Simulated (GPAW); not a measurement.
BaTiO3:

```xyz
5
Lattice="3.9998 0.0000 0.0000 0.0000 3.9998 0.0000 0.0000 0.0000 4.0180" Properties=species:S:1:pos:R:3 pbc="T T T"
Ba    0.0000    0.0000    0.0000
Ti    1.9999    1.9999    1.9688
O     0.0000    1.9999    2.0773
O     1.9999    0.0000    2.0773
O     1.9999    1.9999    0.0763
```

* Program: GPAW 26.7.0
* Task: relaxation of cell and atoms
* Functional: RPBE
* Dispersion: D3
* Potentials or basis: the program's PAW data sets (release 1.2.1) made for this functional
* Cutoff: 800 eV
* Basis: pw
* k mesh: 4 × 4 × 4
* Occupations: fermi-dirac, width 0.05 eV
* Spin: no spin polarisation

At the start: pressure 4.6 GPa; volume 12.86 Å³/atom.

**Question.** How do energy, volume and symmetry change on relaxing?

**Answer.** Over 26 steps the energy falls by 14.9 meV/atom and the volume is 13.59 Å³/atom (+5.7 %); space group P4mm (No. 99, to 0.05 Å).

Step by step:
```tsv
step	energy change (eV)	largest force (eV/Å)	pressure (GPa)	volume (Å³)
1	0.0000	0.2489	4.59	64.28
2	-0.0052	0.2333	4.27	64.42
3	-0.0142	0.2047	3.67	64.70
4	-0.0251	0.1645	2.86	65.09
5	-0.0356	0.1405	1.94	65.58
6	-0.0440	0.1034	1.00	66.12
7	-0.0493	0.0811	0.13	66.68
8	-0.0523	0.0994	-0.58	67.20
9	-0.0541	0.1065	-1.18	67.67
10	-0.0563	0.0983	-1.64	68.04
11	-0.0606	0.0724	-1.84	68.26
12	-0.0665	0.0672	-1.62	68.28
13	-0.0722	0.0376	-0.80	68.06
14	-0.0735	0.0844	0.57	67.68
15	-0.0737	0.0659	0.50	67.70
16	-0.0739	0.0502	0.39	67.73
17	-0.0741	0.0416	0.25	67.77
18	-0.0743	0.0386	0.11	67.81
19	-0.0744	0.0484	0.01	67.86
20	-0.0746	0.0456	-0.06	67.90
21	-0.0746	0.0284	-0.08	67.94
22	-0.0746	0.0274	-0.08	67.94
23	-0.0746	0.0255	-0.07	67.94
24	-0.0746	0.0228	-0.07	67.93
25	-0.0747	0.0194	-0.06	67.93
26	-0.0747	0.0155	-0.05	67.93
```

Final structure:
```xyz
5
Lattice="4.0013 0.0000 0.0000 0.0000 4.0013 0.0000 0.0000 0.0000 4.2429" Properties=species:S:1:pos:R:3 pbc="T T T"
Ba    0.0000    0.0000   -0.0496
Ti    2.0006    2.0006    1.9957
O     0.0000    2.0006    2.2117
O     2.0006    0.0000    2.2117
O     2.0006    2.0006    0.1785
```

Caveat: the k mesh is coarse; the real-space grid changes only in steps as the cell moves.

The RPBE+D3 cell relaxation behind this (5 atoms in its input) took 17 min of wall time on one thread of Arm Neoverse V1. The host was shared, so the time is rough.
